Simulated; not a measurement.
Spin–orbit splittings in LiPd

```
Li Pd
1.0
     2.77623    0.00000    0.00000
    -1.38811    2.40428    0.00000
     0.00000    0.00000    4.10622
Li Pd
1 1
Direct
  0.00000 0.00000 0.00000
  0.33333 0.66667 0.50000
```

Atoms are numbered in the order listed.

The cell is the one relaxed in the Materials Project (mp-2744), not relaxed further here; entries there can be hypothetical.

Spin polarisation is left out, and whether a magnetic state lies lower isn't shown here.

All numbers are computed: DFT, PBE, all-electron LAPW, scalar-relativistic; DFT, PBE, all-electron LAPW, Dirac equation with spin-orbit coupling.

The runs use a Γ-centred 15×15×9 k mesh, Fermi–Dirac smearing of 0.05 eV, basis error target 1 meV/atom, no spin polarisation.

Levels between -8 and 5 eV, each run counted from its own valence-band top where it has a gap, else its Fermi level. Scalar levels are listed once for both spins; with the coupling every spinor state is counted. Levels near the edges of the range can cross them.

At Γ (0.000, 0.000, 0.000) the scalar-relativistic levels are -5.91, -3.88, -2.57 (×2), -1.10 (×2), 1.36. What are they with spin–orbit coupling?

-5.92 (×2), -3.91 (×2), -2.80 (×2), -2.40 (×2), -1.21 (×2), -0.99 (×2), 1.34 (×2).

At L (0.500, 0.000, 0.500) the scalar-relativistic levels are -4.57, -3.96, -1.70, -1.66, -0.05, 1.43, 1.78. What are they with spin–orbit coupling?

-4.60 (×2), -3.99 (×2), -1.83 (×2), -1.55 (×2), -0.05 (×2), 1.40 (×2), 1.79 (×2).

At H (0.333, 0.333, 0.500) the scalar-relativistic levels are -3.32, -2.95, -2.88, -2.65, -1.64, 2.98. What are they with spin–orbit coupling?

-3.42, -3.32, -3.08, -3.00, -2.94, -2.79, -2.67, -2.55, -1.63, -1.62, 2.97 (×2).

Timing: of two timed runs behind this (inputs of 2 atoms), the shorter took 36 s of wall time and the longer 3.7 min, on one thread (processor not recorded). The program was a development build.
